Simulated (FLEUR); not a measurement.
# HfS2 (P-3m1) in FLEUR: notebook

One crystal, HfS2, is run at these levels: PBEsol; tasks: band structure, equation of state.

Everything below comes from runs of FLEUR MaX-R8.1 (later development tree). Logs are shortened: lines on timing, memory, paths and dates and some standing lists are left out, and cuts for length are marked.

**The experiment to reproduce.**

From “Stress-Tuned Optical Transitions in Layered 1T-MX2 (M=Hf, Zr, Sn; X=S, Se) Crystals”, 2022, pmc:9565717, for a bulk crystal of HfS2: band gap 1.96 eV (indirect).

“Stress-Tuned Optical Transitions in Layered 1T-MX2 (M= Hf, Zr, Sn; X= S, Se) Crystals”, 2022, arxiv:2210.12074 quotes, for a bulk crystal of HfS2: band gap 1.96 eV (indirect).

The results are compared with them further down.

**1. The structure**

The structure is trigonal, space group P-3m1 (No. 164). The conventional cell has a = 3.640 Å, b = 3.640 Å, c = 6.056 Å, α = 90.00°, β = 90.00°, γ = 120.00°. Hf (site symmetry -3m) has 6 S at 2.54 Å as nearest neighbours. Around S (site symmetry 3m) lie 3 Hf at 2.54 Å.

The cell is a database's computed one.

**2. Band structure, PBEsol**

Input file inp.xml:

```xml
<?xml version="1.0" encoding="UTF-8" standalone="no"?>
<fleurInput fleurInputVersion="0.39">
   <comment>
      HfS2                                                                                                
   </comment>
   <calculationSetup>
      <cutoffs Kmax="5.3" Gmax="16.4" GmaxXC="16.4" numbands="0"/>
      <scfLoop itmax="60" minDistance="0.00001" maxIterBroyd="15" imix="Anderson" alpha="0.05" precondParam="0.0" spinf="2.0" sdNocoIR="T"/>
      <coreElectrons ctail="T" frcor="F" kcrel="0" coretail_lmax="0"/>
      <xcFunctional name="PBEs" relativisticCorrections="F"/>
      <magnetism jspins="1"/>
      <soc l_soc="F" theta="0.0" phi="0.0" spav="F"/>
      <expertModes spex="0" secvar="F"/>
      <geometryOptimization l_f="F" forcealpha="1.0" forcemix="BFGS" epsdisp="0.00001" epsforce="0.00001"/>
      <ldaU l_linMix="F" mixParam="0.05" spinf="1.0"/>
   </calculationSetup>
   <cell>
      <bzIntegration valenceElectrons="38.0" mode="hist" fermiSmearingEnergy="0.00183747">
         <kPointListSelection listName="default-1"/>
         <!-- k-points included here -->
         <xi:include xmlns:xi="http://www.w3.org/2001/XInclude" href="kpts.xml"> </xi:include>
      </bzIntegration>
      <!-- symmetry operations included here -->
      <xi:include xmlns:xi="http://www.w3.org/2001/XInclude" href="sym.xml"> </xi:include>
      <bulkLattice scale="1.0">
         <bravaisMatrix>
[... 30 lines left out ...]
         </electronConfig>
         <energyParameters s="3" p="3" d="3" f="4"/>
         <lo type="SCLO" l="0" n="3" eDeriv="2"/>
         <lo type="SCLO" l="1" n="3" eDeriv="2"/>
         <lo type="SCLO" l="2" n="3" eDeriv="2"/>
         <lo type="SCLO" l="3" n="4" eDeriv="2"/>
      </species>
   </atomSpecies>
   <atomGroups>
      <atomGroup species="Hafnium (Hf)">
         <relPos label="                   1">.0000000000 .0000000000 .0000000000</relPos>
         <force calculate="T" relaxXYZ="TTT"/>
      </atomGroup>
      <atomGroup species="Sulfur (S)">
         <relPos label="                   2">1.000/3.000 -1.000/3.000 .2360479500</relPos>
         <relPos label="                   3">-1.000/3.000 1.000/3.000 -.2360479500</relPos>
         <force calculate="T" relaxXYZ="TTT"/>
      </atomGroup>
   </atomGroups>
   <output dos="F" band="F" slice="F">
      <checks vchk="F" cdinf="F"/>
      <bandDOS minEnergy="-.5*Htr" maxEnergy="0.5*Htr" sigma="0.015" storeEVData="T"/>
      <vacuumDOS vacdos="F" integ="F" star="F" nstars="0" locx1="0.0" locy1="0.0" locx2="0.0" locy2="0.0" nstm="0" tworkf="0.0"/>
      <unfoldingBand unfoldBand="F" supercellX="1" supercellY="1" supercellZ="1"/>
      <plotting iplot="0" polar="F">
         <plot TwoD="T" vec1="  1.0  0.0  0.0" vec2="  0.0  1.0  0.0" vec3="  0.0  0.0  1.0" zero="  0.0  0.0  0.0" file="plot"/>
      </plotting>
      <chargeDensitySlicing numkpt="0" minEigenval="0.0" maxEigenval="0.0" nnne="0" pallst="F"/>
      <specialOutput eonly="F"/>
      <moessbauerParams electricFieldGradient="T" isomerShift="T" coreHyperfine="T" valenceHyperfine="T"/>
      <magneticCircularDichroism mcd="F" energyLo="-10.0" energyUp="0.0"/>
   </output>
  <!-- We include the file relax.xml here to enable relaxations (see documentation) -->
  <xi:include xmlns:xi="http://www.w3.org/2001/XInclude" href="relax.xml"> <xi:fallback/> </xi:include>
</fleurInput>
```

Input file crystal.txt:

```
HfS2
&input cartesian=F /
3.6396641800  0.0000000000  0.0000000000
-1.8198320900  3.1520416411  0.0000000000
0.0000000000  0.0000000000  6.0555624700
1.8897261246
1.0 1.0 1.0

3
72 0.0000000000  0.0000000000  0.0000000000
16 0.3333333333  0.6666666667  0.2360479500
16 0.6666666667  0.3333333333  0.7639520500

&kpt div1=8 div2=8 div3=5 gamma=T /
```

Input file inp.xml (bands):

```
<?xml version="1.0" encoding="UTF-8" standalone="no"?>
<fleurInput fleurInputVersion="0.39">
   <comment>
      HfS2                                                                                                
   </comment>
   <calculationSetup>
      <cutoffs Kmax="5.3" Gmax="16.4" GmaxXC="16.4" numbands="0"/>
      <scfLoop itmax="60" minDistance="0.00001" maxIterBroyd="15" imix="Anderson" alpha="0.05" precondParam="0.0" spinf="2.0" sdNocoIR="T"/>
      <coreElectrons ctail="T" frcor="F" kcrel="0" coretail_lmax="0"/>
      <xcFunctional name="PBEs" relativisticCorrections="F"/>
      <magnetism jspins="1"/>
      <soc l_soc="F" theta="0.0" phi="0.0" spav="F"/>
      <expertModes spex="0" secvar="F"/>
      <geometryOptimization l_f="F" forcealpha="1.0" forcemix="BFGS" epsdisp="0.00001" epsforce="0.00001"/>
      <ldaU l_linMix="F" mixParam="0.05" spinf="1.0"/>
   </calculationSetup>
   <cell>
      <bzIntegration valenceElectrons="38.0" mode="hist" fermiSmearingEnergy="0.00183747">
         <kPointListSelection listName="path-1"/>
         <!-- k-points included here -->
         <xi:include xmlns:xi="http://www.w3.org/2001/XInclude" href="kpts.xml"> </xi:include>
      </bzIntegration>
      <!-- symmetry operations included here -->
      <xi:include xmlns:xi="http://www.w3.org/2001/XInclude" href="sym.xml"> </xi:include>
      <bulkLattice scale="1.0">
         <bravaisMatrix>
[... 31 lines left out ...]
         <energyParameters s="3" p="3" d="3" f="4"/>
         <lo type="SCLO" l="0" n="3" eDeriv="2"/>
         <lo type="SCLO" l="1" n="3" eDeriv="2"/>
         <lo type="SCLO" l="2" n="3" eDeriv="2"/>
         <lo type="SCLO" l="3" n="4" eDeriv="2"/>
      </species>
   </atomSpecies>
   <atomGroups>
      <atomGroup species="Hafnium (Hf)">
         <relPos label="                   1">.0000000000 .0000000000 .0000000000</relPos>
         <force calculate="T" relaxXYZ="TTT"/>
      </atomGroup>
      <atomGroup species="Sulfur (S)">
         <relPos label="                   2">1.000/3.000 -1.000/3.000 .2360479500</relPos>
         <relPos label="                   3">-1.000/3.000 1.000/3.000 -.2360479500</relPos>
         <force calculate="T" relaxXYZ="TTT"/>
      </atomGroup>
   </atomGroups>
   <output dos="F" band="T" slice="F">
      <checks vchk="F" cdinf="F"/>
      <bandDOS minEnergy="-.5*Htr" maxEnergy="0.5*Htr" sigma="0.015" storeEVData="T"/>
      <vacuumDOS vacdos="F" integ="F" star="F" nstars="0" locx1="0.0" locy1="0.0" locx2="0.0" locy2="0.0" nstm="0" tworkf="0.0"/>
      <unfoldingBand unfoldBand="F" supercellX="1" supercellY="1" supercellZ="1"/>
      <plotting iplot="0" polar="F">
         <plot TwoD="T" vec1="  1.0  0.0  0.0" vec2="  0.0  1.0  0.0" vec3="  0.0  0.0  1.0" zero="  0.0  0.0  0.0" file="plot"/>
      </plotting>
      <chargeDensitySlicing numkpt="0" minEigenval="0.0" maxEigenval="0.0" nnne="0" pallst="F"/>
      <specialOutput eonly="F"/>
      <moessbauerParams electricFieldGradient="T" isomerShift="T" coreHyperfine="T" valenceHyperfine="T"/>
      <magneticCircularDichroism mcd="F" energyLo="-10.0" energyUp="0.0"/>
   </output>
  <!-- We include the file relax.xml here to enable relaxations (see documentation) -->
  <xi:include xmlns:xi="http://www.w3.org/2001/XInclude" href="relax.xml"> <xi:fallback/> </xi:include>
</fleurInput>
```

Potentials or basis: all-electron, FLAPW.

On the command line:

```
$ inpgen -f crystal.txt -profile fastHighL
$ # inp.xml edited to the form shown
$ fleur_MPI
$ fleur_MPI   # second run, on inp.xml (bands)
```

What it wrote:

```text
Welcome to FLEUR        (www.flapw.de)
      MaX-Release 8.1          (www.max-centre.eu)

 ========== k-point set info ==========
 Selected k-point list: default-1
 k-point list type: mesh
 8 x 8 x 5
 Number of k points: 40

 ------------Calculation Setup---------------------------
 Number of MPI-tasks      :            1
 Number of PE/node        :            1
 Number of OMP-threads    :            1
 Most efficient MPI parallelization for:
           1           2           4           5           8          10          20          40
 Additional eigenvalue parallelization possible
 Number of basis functions:         1276
 Approximate size of matrices (H+S) per k-point:         0.024 GB
 --------------------------------------------------------
 Iteration:     1   Distance:      10.32846127 me/bohr^3
 Iteration:     2   Distance:       9.24243571 me/bohr^3
 Iteration:     3   Distance:       4.90726182 me/bohr^3
 Iteration:     4   Distance:       2.94093848 me/bohr^3
 Iteration:     5   Distance:       1.99566784 me/bohr^3
 Iteration:     6   Distance:       0.53520467 me/bohr^3
 Iteration:     7   Distance:       0.48676749 me/bohr^3
 Iteration:     8   Distance:       0.23066965 me/bohr^3
 Iteration:     9   Distance:       0.03959916 me/bohr^3
 Iteration:    10   Distance:       0.02275248 me/bohr^3
 Iteration:    11   Distance:       0.00451316 me/bohr^3
 Iteration:    12   Distance:       0.00404437 me/bohr^3
 Iteration:    13   Distance:       0.00034454 me/bohr^3
 Iteration:    14   Distance:       0.00017504 me/bohr^3
 Iteration:    15   Distance:       0.00003239 me/bohr^3
 Iteration:    16   Distance:       0.00003038 me/bohr^3
 Iteration:    17   Distance:       0.00000772 me/bohr^3

 ********************************************************************
 Run finished successfully
 Stop message:
   all done
 ********************************************************************
```

Wall time 8.1 min (1 thread of Arm Neoverse V1, shared host); peak memory 0.13 GiB.

Results:

- Free energy: -432405.1141 eV
- Band gap on the k mesh: 1.11 eV, indirect (least direct gap 1.83 eV)
- Band gap along the path: 1.09 eV, indirect (least direct gap 1.90 eV)
- Valence electrons inside the program's atomic spheres: Hf 23.87; S 3.41 (radii Hf 2.59, S 1.85 bohr)

Levels at the corners of the path, in eV from the valence-band top:
```
point  band 17  band 18  band 19  band 20  band 21  band 22
    Γ    -0.06    -0.03    -0.03     1.94     1.94     2.62
    M    -2.43    -1.78    -1.25     1.24     3.99     3.99
    K    -2.06    -2.06    -1.65     2.53     3.68     3.68
    Γ    -0.06    -0.03    -0.03     1.94     1.94     2.62
    A    -1.64    -0.12    -0.12     1.91     1.91     2.87
    L    -2.31    -1.07    -0.91     1.09     3.98     4.03
    H    -2.07    -1.78    -1.78     2.70     3.38     3.38
    A    -1.64    -0.12    -0.12     1.91     1.91     2.87
    L    -2.31    -1.07    -0.91     1.09     3.98     4.03
    M    -2.43    -1.78    -1.25     1.24     3.99     3.99
    K    -2.06    -2.06    -1.65     2.53     3.68     3.68
    H    -2.07    -1.78    -1.78     2.70     3.38     3.38
```

Core levels (eV from the Fermi level):
```
atom                                                                                                                                                                                                          levels
1 Hf  1s1/2 -65172.2, 2s1/2 -11134.9, 2p1/2 -10634.6, 2p3/2 -9443.4, 3s1/2 -2533.1, 3p1/2 -2311.3, 3p3/2 -2056.1, 4s1/2 -506.1, 3d3/2 -1680.8, 3d5/2 -1625.1, 4p1/2 -415.3, 4p3/2 -356.8, 4d3/2 -207.6, 4d5/2 -196.9
 2 S                                                                                                                                                         1s1/2 -2394.1, 2s1/2 -204.0, 2p1/2 -149.9, 2p3/2 -148.6
 3 S                                                                                                                                                         1s1/2 -2394.1, 2s1/2 -204.0, 2p1/2 -149.9, 2p3/2 -148.6
```

Caveat: spin-orbit coupling is left out, which moves the levels of the heavy elements.

(Part 1 of 2 ends here.)
